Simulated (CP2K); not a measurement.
MgO:

```xyz
2
Lattice="2.9656 0.0000 0.0000 1.4828 2.5683 0.0000 1.4828 0.8561 2.4214" Properties=species:S:1:pos:R:3 pbc="T T T"
Mg    0.0000    0.0000    0.0000
O     2.9656    1.7122    1.2107
```

The cell is a database's computed one.

Base run:

* Program: CP2K 2026.2
* Functional: PBE
* Dispersion: D3(BJ)
* Potentials or basis: POTENTIAL_UZH Mg GTH-PBE-q10, O GTH-PBE-q6; TZVP-MOLOPT-PBE-GTH basis
* Density cutoff: 19048 eV
* k mesh: 11 × 11 × 11
* Occupations: fermi-dirac, width 0.05 eV
* Spin: no spin polarisation

Its results: band gap on the k mesh 4.82 eV, direct; pressure 5.6 GPa.

Q: The run is repeated on the same cell with these changes: dispersion from D3(BJ) to rVV10. What comes out?

A: Band gap on the k mesh 4.77 eV, direct; pressure 9.5 GPa.

Caveats: an odd mesh through Γ misses points on the zone boundary, where band edges often lie; the basis of atomic orbitals isn't converged, which shifts pressures, moduli and gaps; the run breaks the cell's symmetry a little (some runs).

Not every run made on this cell is shown here.

Of two timed runs behind this (inputs of 2 atoms), the shorter needed 45 s of wall time and the longer 46 s, on one thread of Intel Xeon 6975P-C (Granite Rapids). Of these: PBE+D3(BJ) single point, 45 s. Launch command: `OMP_NUM_THREADS=1 cp2k.psmp -i mgo_scf.inp -o mgo_scf.out`. The hosts were shared with other jobs.
